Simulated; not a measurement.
Input and command of a plane-wave DFT calculation:

```yaml
crystal:
  lattice:
    - [3.744669, -1.831055, 0.0]
    - [3.744669, 1.831055, 0.0]
    - [-0.726847, 0.0, 6.465946]
  atoms:
    - { symbol: Cr, position: [0.0, 0.0, 0.0], spin: 3.93 }
    - { symbol: Br, position: [0.645774, 0.645774, 0.233228] }
    - { symbol: Br, position: [0.354226, 0.354226, 0.766772] }
basis:
  ecutwfc: 500
kpoints:
  mp_grid: { grid: [8, 8, 4] }
hamiltonian:
  xc: r2scan
scf:
  occupations: { method: gaussian, width: 0.02 }
output:
  forces: true
  stress: true
  eigenvalues: true
  populations: true
  write_density: true
  write_potential: true
  elf: true
  volumetric_format: npy
magnetization:
  spin_polarized: true
relax:
  adjacent_minimum: "off"
  f_tol: 0.005
  max_steps: 80
  cell: { stress_tol: 0.05 }
```

```bash
dft run input.yaml --threads 1 --pin off --max-ram 2560MiB --backend cpu --events-out ev --progress --plain --runs-dir out
```

Processor: Arm Neoverse V2, 1 thread, on a host shared with other jobs.

How long does it run, and how much memory does it take?

About 3.6 min on 1 thread of Arm Neoverse V2, with other jobs on the host, peak memory 0.79 GiB. It solves 20 bands at 78 k points (the mesh reduced by symmetry) with about 2193 plane waves (on the last cell), in 57 SCF iterations over 6 ionic steps.
